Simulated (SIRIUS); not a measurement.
# NiO2: single point with PBEsol

NiO2:

```
Ni O
1.0
     2.79878    0.00000    0.00000
    -1.39939    2.42382    0.00000
     0.00000    0.00000    4.61827
Ni O
1 2
Direct
  0.00000 0.00000 0.50000
  0.33333 0.66667 0.29396
  0.66667 0.33333 0.70604
```

The cell comes from a database or a generator and needn't be the stable form of this composition.

```yaml
Program: SIRIUS 7.12.0
Task: single point
Functional: PBEsol
Potentials_or_basis: all-electron FP-LAPW
Cutoff: 381 eV
Basis: apw+lo standard
k_mesh: 11 × 11 × 6
Occupations: fermi-dirac, width 0.05 eV
Spin: collinear spin, ferromagnetic start
Starting_moments: "[1.0, 0.0, 0.0] μB"
Muffin_tin_radii: Ni 2.05, O 1.36 bohr
Basis_cutoff_gk_cutoff: 5.29 1/bohr
Cutoff_of_density_and_potential_pw_cutoff: 28 1/bohr
lmax_of_the_basis: 12
lmax_of_density_and_potential: 8
Valence_relativity: iora
Core_states: Ni 1s2s2p, O 1s
Local_orbitals_radial_functions: Ni 13, O 10
Reference_energy_of_the_basis: 0.11 Ha
Smallest_sphere_radius_times_basis_cutoff: 7.19
Start_of_the_SCF: LDA density
```

The largest force is 0.469 eV/Å. The band gap on the k mesh is 0.89 eV, indirect (least direct gap 1.15 eV), the net moment is 0.00 μB per cell and the all electrons inside the program's atomic spheres are Ni 26.54; O 6.26 (radii Ni 2.05, O 1.36 bohr).

Forces in eV/Å, atoms in the order of the input:
```
Ni   0.000  0.000  0.000
O    0.000  0.000  0.469
O    0.000  0.000 -0.469
```

Levels at points of the mesh, in eV from the valence-band top:
Spin up:
```
           k point  band 13  band 14  band 15  band 16  band 17  band 18
(0.00, 0.00, 0.00)    -1.10    -0.77    -0.41     2.18     2.18     7.56
(0.00, 0.00, 0.50)    -1.13    -1.13    -0.11     2.23     2.23     9.66
```
Spin down:
| k point | band 12 | band 13 | band 14 | band 15 | band 16 | band 17 | band 18 | band 19 |
| --- | --- | --- | --- | --- | --- | --- | --- | --- |
| (0.00, 0.00, 0.00) | -1.10 | -1.10 | -0.77 | -0.41 | 2.18 | 2.18 | 7.56 | 10.90 |
| (0.00, 0.00, 0.50) | -2.07 | -1.13 | -1.13 | -0.11 | 2.23 | 2.23 | 9.66 | 9.79 |

Wall time 20 min on 1 thread of Arm Neoverse V2, on a shared host, peak memory 1.6 GiB.

Caveat: an odd mesh through Γ misses points on the zone boundary, where band edges often lie.
